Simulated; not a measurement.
Runs of the program on LiBr. The structure is cubic, space group Fm-3m (No. 225). Conventional cell: a = 5.501 Å, b = 5.501 Å, c = 5.501 Å, α = 90.00°, β = 90.00°, γ = 90.00°. Br (site symmetry m-3m) has 6 Li at 2.75 Å as nearest neighbours. Around Li (site symmetry m-3m) lie 6 Br at 2.75 Å.

| task | level | potentials or basis | spin | cell | k mesh | cutoff (eV) | smearing | scf mixing algorithm | scf mixing beta | basis xc grid | basis error allowed | other keys | gap on the mesh (eV) | pressure (GPa) |
| --- | --- | --- | --- | --- | --- | --- | --- | --- | --- | --- | --- | --- | --- | --- |
| single point | PBE | all-electron LAPW, scalar-relativistic | off | atoms moved at random, drawn with an rms of 0.05 Å | 8 × 8 × 8 | 152 | fermi-dirac 0.05 eV | - | - | - | 0.001 eV/atom | - | 4.93 | 0.3 |
| single point | PBE | all-electron LAPW, scalar-relativistic | off | as given | 6 × 6 × 6 | 128 | fermi-dirac 0.04 eV | - | - | - | 0.002 eV/atom | - | 4.94 | 0.1 |
| electric field gradients | r2SCAN+D3(BJ) | all-electron PAW datasets made for the crystal | off | volume scaled by 0.88 | 8 × 8 × 8 | 180 | fermi-dirac 0.05 eV | - | - | - | - | - | 6.49 | (a) |
| single point | PBE | all-electron LAPW, scalar-relativistic | off | as given | 8 × 8 × 8 | 142 | fermi-dirac 0.05 eV | - | - | - | 0.001 eV/atom | - | 4.94 | 0.1 |
| density of states | BLYP+D4 | all-electron LAPW, point nuclei | SOC, no magnetisation | as given | 6 × 6 × 6 | 142 | fixed | msr1 | 0.05 | 1 | 0.001 eV/atom | scf.mixing.algorithm = msr1; scf.mixing.beta = 0.05; basis.xc_grid = 1 | (b) | -0.7 |
| projected density of states | RPBE+D3(BJ) | all-electron LAPW, point nuclei | non-collinear, ferromagnetic start, SOC | as given | 6 × 6 × 6 | 142 | gaussian 0.05 eV | - | - | - | 0.001 eV/atom | - | 4.99 | -7.8 |

Question: Estimate the missing entries.

Answer: (a) 3.0; (b) 4.91.

Caveats: the dispersion damping was fitted for another functional or another form of the correction (some runs); the starting moments weren't kept (some runs).

A k mesh can miss the band edges, and rows without SOC leave out spin-orbit coupling on Br.

The runs don't all hold the same shells in valence.

Timing: 6 timed runs behind this (inputs of 2 atoms) took 2.5 to 39 s of wall time each (median 6.6 s), on one thread of various Intel Xeon processors. Launch command: `dft run input.yaml --threads 1 --pin off --max-ram 2560MiB --backend cpu --events-out ev --progress --plain --runs-dir out`. The hosts were shared with other jobs. The program was a development build.
